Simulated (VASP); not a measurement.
# Si3N4 (P31c) in VASP: single point with PBE

Aim: the single point of Si3N4 with PBE.

Everything below comes from runs of VASP 6.6.1. Logs are shortened: lines on timing, memory, paths and dates and some standing lists are left out, and cuts for length are marked.

## 1. The undisturbed crystal

Symmetry: P31c, No. 159, trigonal system. Conventional cell: a = 7.791 Å, b = 7.791 Å, c = 5.649 Å, α = 90.00°, β = 90.00°, γ = 120.00°. Si (site symmetry 1) is surrounded by 4 N at 1.70 to 1.85 Å. Si (site symmetry 1) has 4 N at 1.62 to 1.86 Å as nearest neighbours. N (site symmetry 3) has 3 Si at 1.62 Å as nearest neighbours. Around N (site symmetry 3) lie 3 Si at 1.75 Å. N (site symmetry 1) has 3 Si at 1.70 to 1.76 Å as nearest neighbours. Around N (site symmetry 1) lie 3 Si at 1.73 to 1.86 Å.

Measurements of this composition are mostly on another form, of space group No. 176.

## 2. Single point, PBE (ions relaxed at fixed cell)

INCAR reads:

```
SYSTEM = Si3N4
PREC     = Accurate       ! precision mode
ENCUT    = 520            ! plane-wave cutoff, eV
EDIFF    = 1E-6           ! SCF threshold, eV
ISMEAR   = -1             ! smearing method
SIGMA    = 0.02           ! smearing width, eV
LREAL    = Auto         
LASPH    = .True.         ! aspherical terms in the spheres
NELM     = 100            ! most SCF steps
ALGO     = Fast           ! electronic algorithm
ISIF     = 2              ! what is computed and relaxed
LWAVE    = .False.        ! write WAVECAR
LCHARG   = .True.         ! write CHGCAR
GGA      = PE             ! functional
LELF     = .True.         ! ELF
LVHAR    = .True.       
NBANDS   = 84             ! bands
```

KPOINTS reads:

```
Automatic mesh
0
Gamma
  4 4 5
  0 0 0
```

POSCAR reads:

```
Si3N4
1.0
    7.7910000000      0.0000000000      0.0000000000
   -3.8955000000      6.7472039209      0.0000000000
    0.0000000000      0.0000000000      5.6492000000
Si N
12 16
Direct
    0.0824136232      0.5120181079      0.6820486582
    0.4879818921      0.5703955153      0.6820486582
    0.4296044847      0.9175863768      0.6820486582
    0.5120181079      0.0824136232      0.1820486582
    0.5703955153      0.4879818921      0.1820486582
    0.9175863768      0.4296044847      0.1820486582
    0.2535064094      0.1674647415      0.4743066668
    0.8325352585      0.0860416679      0.4743066668
    0.9139583321      0.7464935906      0.4743066668
    0.1674647415      0.2535064094      0.9743066668
    0.0860416679      0.8325352585      0.9743066668
    0.7464935906      0.9139583321      0.9743066668
    0.0000000000      0.0000000000      0.4750518874
    0.0000000000      0.0000000000     -0.0249481126
    0.3333333333      0.6666666667      0.6252554857
    0.6666666667      0.3333333333      0.1252554857
    0.6556205877      0.6100608373      0.4548223454
    0.3899391627      0.0455597504      0.4548223454
    0.9544402496      0.3443794123      0.4548223454
    0.6100608373      0.6556205877      0.9548223454
    0.0455597504      0.3899391627      0.9548223454
    0.3443794123      0.9544402496      0.9548223454
    0.3151761013      0.3187227484      0.7207532052
    0.6812772516     -0.0035466471      0.7207532052
    1.0035466471      0.6848238987      0.7207532052
    0.3187227484      0.3151761013      0.2207532052
   -0.0035466471      0.6812772516      0.2207532052
    0.6848238987      1.0035466471      0.2207532052
```

Potentials or basis: VASP PAW PBE potentials, release 64 (Si, N).

Started as:

```sh
cat potpaw_PBE.64/Si/POTCAR potpaw_PBE.64/N/POTCAR > POTCAR
mpirun -np 1 vasp_std > vasp.out
```

OUTCAR:

```text
SYSTEM = Si3N4
   PREC = Accurate
   ENCUT = 520
   EDIFF = 1E-6
   ISMEAR = -1
   LREAL = Auto
   LASPH = .True.
   NELM = 100
   ISIF = 2
   GGA = PE

 ion  position               nearest neighbor table
   1  0.082  0.512  0.682-  15 1.74  19 1.75  25 1.75  21 1.76  10 2.93   2 2.96   3 2.96   9 2.97
                            11 2.98   6 3.04   6 3.04   8 3.12
   2  0.488  0.570  0.682-  15 1.74  17 1.75  23 1.75  20 1.76  12 2.93   1 2.96   3 2.96   7 2.97
                            10 2.98   5 3.04   5 3.04   9 3.12
   3  0.430  0.918  0.682-  15 1.74  18 1.75  24 1.75  22 1.76  11 2.93   2 2.96   1 2.96   8 2.97
                            12 2.98   4 3.04   4 3.04   7 3.12
   4  0.512  0.082  0.182-  16 1.74  22 1.75  28 1.75  18 1.76   7 2.93   6 2.96   5 2.96  12 2.97
                             8 2.98   3 3.04   3 3.04  11 3.12
   5  0.570  0.488  0.182-  16 1.74  20 1.75  26 1.75  17 1.76   9 2.93   6 2.96   4 2.96  10 2.97
                             7 2.98   2 3.04   2 3.04  12 3.12
   6  0.918  0.430  0.182-  16 1.74  21 1.75  27 1.75  19 1.76   8 2.93   5 2.96   4 2.96  11 2.97
                             9 2.98   1 3.04   1 3.04  10 3.12
   7  0.254  0.167  0.474-  23 1.73  13 1.74  26 1.75  18 1.75   4 2.93   2 2.97   5 2.98   8 3.01
                             9 3.01  10 3.05  10 3.05   3 3.12
   8  0.833  0.086  0.474-  24 1.73  13 1.74  28 1.75  19 1.75   6 2.93   3 2.97   4 2.98   7 3.01
                             9 3.01  12 3.05  12 3.05   1 3.12
   9  0.914  0.746  0.474-  25 1.73  13 1.74  27 1.75  17 1.75   5 2.93   1 2.97   6 2.98   8 3.01
[... 9 lines left out ...]
  15  0.333  0.667  0.625-   3 1.74   1 1.74   2 1.74
  16  0.667  0.333  0.125-   6 1.74   4 1.74   5 1.74
  17  0.656  0.610  0.455-   2 1.75   9 1.75   5 1.76
  18  0.390  0.046  0.455-   3 1.75   7 1.75   4 1.76
[... 8 lines left out ...]
  27  0.996  0.681  0.221-  11 1.73   9 1.75   6 1.75
  28  0.685  0.004  0.221-  12 1.73   8 1.75   4 1.75

  LATTYP: Found a hexagonal cell.
 ALAT       =     7.7910000000
 C/A-ratio  =     0.7250930561

  Lattice vectors:

 A1 = (   7.7910000000,   0.0000000000,   0.0000000000)
 A2 = (  -3.8955000000,   6.7472039209,   0.0000000000)
 A3 = (   0.0000000000,   0.0000000000,   5.6492000000)

Analysis of symmetry for initial positions (statically):
=====================================================================
 Subroutine PRICEL returns:
 Original cell was already a primitive cell.

 Routine SETGRP: Setting up the symmetry group for a
 hexagonal supercell.

 Subroutine GETGRP returns: Found  6 space group operations
 (whereof  3 operations were pure point group operations)
 out of a pool of 24 trial point group operations.

The static configuration has the point symmetry C_3 .
 The point group associated with its full space group is C_3v.

Analysis of symmetry for dynamics (positions and initial velocities):
=====================================================================
 Subroutine PRICEL returns:
 Original cell was already a primitive cell.

 Routine SETGRP: Setting up the symmetry group for a
 hexagonal supercell.

 Subroutine GETGRP returns: Found  6 space group operations
 (whereof  3 operations were pure point group operations)
 out of a pool of 24 trial point group operations.

The dynamic configuration has the point symmetry C_3 .
 The point group associated with its full space group is C_3v.

 Subroutine INISYM returns: Found  6 space group operations
 (whereof  3 operations are pure point group operations),
 and found     1 'primitive' translations

----------------------------------------------------------------------------------------

                                     Primitive cell

  volume of cell :     296.9641

  direct lattice vectors                    reciprocal lattice vectors
     7.791000000  0.000000000  0.000000000     0.128353228  0.074104771  0.000000000
    -3.895500000  6.747203921  0.000000000     0.000000000  0.148209542  0.000000000
     0.000000000  0.000000000  5.649200000     0.000000000  0.000000000  0.177016215

  length of vectors
     7.791000000  7.791000000  5.649200000     0.148209542  0.148209542  0.177016215

  position of ions in fractional coordinates (direct lattice)
     0.082413623  0.512018108  0.682048658
     0.487981892  0.570395515  0.682048658
     0.429604485  0.917586377  0.682048658
     0.512018108  0.082413623  0.182048658
     0.570395515  0.487981892  0.182048658
     0.917586377  0.429604485  0.182048658
[... 20 lines left out ...]
     0.996453353  0.681277252  0.220753205
     0.684823899  0.003546647  0.220753205
[... 44 lines left out ...]
     0.000000000  0.037052385  0.000000000     0.000000000  0.250000000  0.000000000
     0.000000000  0.000000000  0.035403243     0.000000000  0.000000000  0.200000000

  Length of vectors
     0.037052385  0.037052385  0.035403243

  Shift w.r.t. Gamma in fractional coordinates (k-lattice)
     0.000000000  0.000000000  0.000000000

 Subroutine IBZKPT returns following result:
 ===========================================

 Found     14 irreducible k-points:

 Following reciprocal coordinates:
            Coordinates               Weight
  0.000000  0.000000  0.000000      1.000000
  0.250000  0.000000  0.000000      6.000000
  0.500000  0.000000  0.000000      3.000000
  0.250000  0.250000  0.000000      6.000000
  0.000000  0.000000  0.200000      2.000000
  0.250000  0.000000  0.200000     12.000000
  0.500000  0.000000  0.200000      6.000000
  0.250000  0.250000  0.200000      6.000000
 -0.250000  0.500000  0.200000      6.000000
  0.000000  0.000000  0.400000      2.000000
  0.250000  0.000000  0.400000     12.000000
  0.500000  0.000000  0.400000      6.000000
  0.250000  0.250000  0.400000      6.000000
 -0.250000  0.500000  0.400000      6.000000
   k-points           NKPTS =     14   k-points in BZ     NKDIM =     14   number of bands    NBANDS=     84
   number of dos      NEDOS =    301   number of ions     NIONS =     28
   total plane-waves  NPLWV = 151200
   dimension x,y,z NGX =    60 NGY =   60 NGZ =   42
   dimension x,y,z NGXF=   120 NGYF=  120 NGZF=   84
   ions per type =              12  16
   NGX,Y,Z   is equivalent  to a cutoff of  12.80, 12.80, 12.36 a.u.
   NGXF,Y,Z  is equivalent  to a cutoff of  25.61, 25.61, 24.72 a.u.
 SYSTEM =  Si3N4
   PREC   = accura    normal or accurate (medium, high low for compatibility)
   ISTART =      0    job   : 0-new  1-cont  2-samecut
   ICHARG =      2    charge: 1-file 2-atom 10-const
   ISPIN  =      1    spin polarized calculation?
   LNONCOLLINEAR =      F non collinear calculations
   LSORBIT =      F    spin-orbit coupling
   LASPH  =      T    aspherical Exc in radial PAW
   ENCUT  =  520.0 eV  38.22 Ry    6.18 a.u.  14.49 14.49 10.50*2*pi/ulx,y,z
   NELM   =    100;   NELMIN=  2; NELMDL= -5     # of ELM steps
   EDIFF  = 0.1E-05   stopping-criterion for ELM
   LREAL  =      T    real-space projection
   EDIFFG = 0.1E-04   stopping-criterion for IOM
   NSW    =      0    number of steps for IOM
   IBRION =     -1    ionic relax: 0-MD 1-quasi-New 2-CG
   NFREE  =      0    steps in history (QN), initial steepest desc. (CG)
   ISIF   =      2    stress and relaxation
   ISYM   =      2    0-nonsym 1-usesym 2-fastsym
   POTIM  = 0.5000    time-step for ionic-motion
   TEBEG  =    0.0;   TEEND  =   0.0 temperature during run
   PSTRESS=    0.0 pullay stress
   NELECT =     128.0000    total number of electrons
   NUPDOWN=      -1.0000    fix difference up-down
   EMIN   =  10.00;   EMAX   =-10.00  energy-range for DOS
   EFERMI =   0.00;   METHOD = LEGACY
   ISMEAR =    -1;   SIGMA  =   0.02  broadening in eV -4-tet -1-fermi 0-gaus
   EFERMI_NEDOS =   21; number of points for ismear=-14 and -15
   IALGO  =     68    algorithm
   IMIX   =      4    mixing-type and parameters
     AMIX     =   0.40;   BMIX     =  1.00
     AMIX_MAG =   1.60;   BMIX_MAG =  1.00
  volume/ion in A,a.u.               =      10.61        71.57
  Fermi-wavevector in a.u.,A,eV,Ry     =   1.236641  2.336912 20.807116  1.529280
  Thomas-Fermi vector in A             =   2.371241
   LORBIT       =      0    0 simple, 1 ext, 2 COOP (PROOUT), +10 PAW based schemes
   GGA     = PE    functional components
   LHFCALC =     F    Hartree Fock is set to
   AEXX    =    0.0000 exact exchange contribution
   IVDW    =     0    specifies the selected vdW correction
   LEPSILON=     F    determine dielectric tensor
   LRPA    =     F    only Hartree local field effects (RPA)
 non-spin polarized calculation
 RMM-DIIS sequential band-by-band and
  energy-cutoff  :      520.00
  volume of cell :      296.96
 maximum number of plane-waves:      8025
 NGX is ok and might be reduce to    60
   NGX = 29   NGY = 29   NGZ = 21

 number of electron     128.0000002 magnetization

 Free energy of the ion-electron system (eV)
  ---------------------------------------------------
  ext. energy  EPLUGINS =         0.00000000
  ---------------------------------------------------
  free energy    TOTEN  =      -229.08066499 eV

  energy without entropy =     -229.08066499  energy(sigma->0) =     -229.08066499

 E-fermi :   6.7660     XC(G=0): -10.7117

 val. band max:        6.3342996170   @ k =   0.5000   0.0000   0.0000
 cond. band min:      11.0073761078   @ k =   0.0000   0.0000   0.0000
 fundamental gap:      4.6730764908
 Fermi energy:         6.7660095947

 k-point     1 :       0.0000    0.0000    0.0000
  band No.  band energies     occupation
      1     -11.6482      2.00000
      2     -10.0970      2.00000
      3     -10.0970      2.00000
      4      -9.6384      2.00000
      5      -9.6384      2.00000
      6      -9.5876      2.00000
[... 1095 lines left out ...]
     75      13.1203      0.00000
     76      13.4112      0.00000
 [bands above 76 left out]

------------------------ aborting loop because EDIFF is reached ----------------------------------------

  FORCE on cell =-STRESS in cart. coord.  units (eV):
  Direction    XX          YY          ZZ          XY          YZ          ZX
  --------------------------------------------------------------------------------------
  -------------------------------------------------------------------------------------
  Total        2.7170123      2.7170123      2.5416992      0.0000000     -0.0000000      0.0000000
  in kB       14.6587923     14.6587923     13.7129456      0.0000000     -0.0000000      0.0000000
  external PRESSURE =      14.3435101 kB  Pullay stress =       0.0000000 kB

 VOLUME and BASIS-vectors are now :
 -----------------------------------------------------------------------------
  energy-cutoff  :      520.00
  volume of cell :      296.96
      direct lattice vectors                 reciprocal lattice vectors
     7.791000000  0.000000000  0.000000000     0.128353228  0.074104771  0.000000000
    -3.895500000  6.747203921  0.000000000     0.000000000  0.148209542  0.000000000
     0.000000000  0.000000000  5.649200000     0.000000000  0.000000000  0.177016215

 POSITION                                       TOTAL-FORCE (eV/Angst)
 -----------------------------------------------------------------------------------
     -1.35248      3.45469      3.85303        -0.017023     -0.009155     -0.007516
      1.57989      3.84857      3.85303         0.016440     -0.010164     -0.007516
     -0.22741      6.19114      3.85303         0.000583      0.019320     -0.007516
      3.66809      0.55606      1.02843         0.000583     -0.019320     -0.007516
      2.54302      3.29251      1.02843        -0.017023      0.009155     -0.007516
      5.47539      2.89863      1.02843         0.016440      0.010164     -0.007516
[... 20 lines left out ...]
      5.10945      4.59672      1.24708        -0.009020     -0.006462     -0.002536
      5.32165      0.02393      1.24708        -0.001086      0.011042     -0.002536
 -----------------------------------------------------------------------------------
    total drift:                                0.000001      0.000002      0.015185

  FREE ENERGIE OF THE ION-ELECTRON SYSTEM (eV)
  ---------------------------------------------------
  free  energy   TOTEN  =      -229.0806649872 eV

  energy  without entropy=     -229.0806649872  energy(sigma->0) =     -229.08066499
```

It took 7.2 min on 1 thread of Intel Xeon Platinum 8488C (Sapphire Rapids), shared host; peak memory 0.48 GiB.

Results:

```
Free energy            : -229.0807 eV
Pressure               : 1.4 GPa
Largest force          : 0.021 eV/Å
Band gap on the k mesh : 4.67 eV, indirect (least direct gap 4.73 eV)
```

Forces on the atoms (eV/Å):
```
Si  -0.017 -0.009 -0.008
Si   0.016 -0.010 -0.008
Si   0.001  0.019 -0.008
Si   0.001 -0.019 -0.008
Si  -0.017  0.009 -0.008
Si   0.016  0.010 -0.008
Si  -0.004 -0.005  0.003
Si   0.006 -0.001  0.003
Si  -0.002  0.006  0.003
Si  -0.002 -0.006  0.003
Si  -0.004  0.005  0.003
Si   0.006  0.001  0.003
N    0.000  0.000  0.001
N    0.000  0.000  0.001
N    0.000  0.000  0.012
N    0.000  0.000  0.012
N   -0.004 -0.002  0.003
N    0.004 -0.003  0.003
N    0.001  0.005  0.003
N    0.001 -0.005  0.003
N   -0.004  0.002  0.003
N    0.004  0.003  0.003
N   -0.009  0.006 -0.003
N   -0.001 -0.011 -0.003
N    0.010  0.005 -0.003
N    0.010 -0.005 -0.003
N   -0.009 -0.006 -0.003
N   -0.001  0.011 -0.003
```

Stress tensor (GPa, compression positive):
```
1.47 0.00 0.00
0.00 1.47 0.00
0.00 0.00 1.37
```

Levels at points of the mesh, in eV from the valence-band top:
```tsv
k point	band 62	band 63	band 64	band 65	band 66	band 67
(0.00, 0.00, 0.00)	-0.69	-0.37	-0.06	4.67	4.67	4.88
(0.50, 0.00, 0.00)	-0.68	-0.55	0.00	4.98	5.16	5.25
```

Caveat: an odd mesh through Γ misses points on the zone boundary, where band edges often lie.
